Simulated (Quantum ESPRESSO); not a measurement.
Write the native input for Quantum ESPRESSO 7.5 that does the following.

```yaml
Task: single point
Functional: PBE0
Potentials_or_basis: SG15 PBE 1.2
Cutoff: 952 eV
Density_cutoff: 3810 eV
k_mesh: 6 × 6 × 6
Occupations: fixed
Spin: no spin polarisation
q_mesh_for_exact_exchange: 6 × 6 × 6
Cutoff_for_exact_exchange: 1904.8 eV
Mixing_beta: 0.5
Most_SCF_iterations: 120
SCF_threshold: 1e-07 Ry
```

SnS:

```
Sn S
1.0
     0.00000    2.90000    2.90000
     2.90000    0.00000    2.90000
     2.90000    2.90000    0.00000
Sn S
1 1
Direct
  0.50000 0.50000 0.50000
  0.00000 0.00000 0.00000
```

Measurements of this composition are mostly on another form, of space group No. 62.

These files were run (other wordings do the same):

pw.in

```
&CONTROL
  calculation = 'scf'
  prefix = 'pwscf'
  outdir = './tmp'
  pseudo_dir = './pseudo'
  tprnfor = .true.
  disk_io = 'nowf'
/
&SYSTEM
  ibrav = 0
  nat = 2
  ntyp = 2
  ecutwfc = 70
  nbnd = 14
  input_dft = 'pbe0'
  occupations = 'fixed'
  nqx1 = 6
  nqx2 = 6
  nqx3 = 6
  ecutfock = 140
/
&ELECTRONS
  conv_thr = 1d-07
  electron_maxstep = 120
  mixing_beta = 0.5
  adaptive_thr = .true.
/
ATOMIC_SPECIES
Sn   118.7100 Sn_ONCV_PBE-1.2.upf
S     32.0600 S_ONCV_PBE-1.2.upf
CELL_PARAMETERS angstrom
   0.0000000000    2.9000000000    2.9000000000
   2.9000000000    0.0000000000    2.9000000000
   2.9000000000    2.9000000000    0.0000000000
ATOMIC_POSITIONS crystal
Sn     0.5000000000    0.5000000000    0.5000000000
S      0.0000000000    0.0000000000    0.0000000000
K_POINTS automatic
6 6 6 0 0 0
```

Potentials or basis: SG15 PBE 1.2.

Run with:

```bash
$ OMP_NUM_THREADS=1 mpirun -n 4 pw.x -nk 4 -in pw.in > pw.out
```

Results of the run:

```yaml
Band_gap_on_the_k_mesh: 0.66 eV, direct
```

Caveat: spin-orbit coupling is left out, which moves the levels of the heavy elements.

Run time: 5.6 min on 4 MPI ranks on Intel(R) Xeon(R) 6975P-C (Granite Rapids), on a shared host, peak memory 5.4 GiB a rank.
